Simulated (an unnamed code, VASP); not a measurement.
**Mg: VASP beside the unnamed code**

```
Mg
1.0
     3.20930    0.00000    0.00000
    -1.60465    2.77934    0.00000
     0.00000    0.00000    5.21030
Mg
2
Direct
  0.66667 0.33333 0.75000
  0.33333 0.66667 0.25000
```

Alike in both runs: task relaxation of cell and atoms; functional PBEsol; k mesh 10 × 10 × 5; occupations fermi-dirac, width 0.05 eV; no spin polarisation.

|  | VASP | unnamed code |
| --- | --- | --- |
| version | VASP 6.6.1 | unnamed code |
| potentials or method | VASP PAW PBE potentials, release 64 (Mg), cutoff 600 eV | all-electron LAPW, scalar-relativistic |

```csv
,VASP,unnamed code,unnamed code less VASP
relaxed volume (Å³/atom),22.55,22.56,+0.015
relaxed cell length with the largest relative difference (Å),5.258,5.260,+0.0020
energy change over the relaxation (meV/atom),-5,-5,+0.1
```

The unnamed code ran all-electron here, so the differences hold the error of VASP's frozen core and of both bases.

Caveats: the PAW data sets were made with another functional, which shifts forces and pressure a little (VASP).

Run times:

- unnamed code: 22 s of wall time on 1 thread of an Intel Xeon at 2.5 GHz (Skylake/Cascade Lake), started by `dft run input.yaml --threads 1 --pin off --max-ram 3072MiB --backend cpu --events-out ev --progress --plain --runs-dir out`.

Each time is that of a single run on a host shared with other jobs, which can slow it. The unnamed code's time covers its whole relaxation, of 6 steps. The unnamed code was a development build.
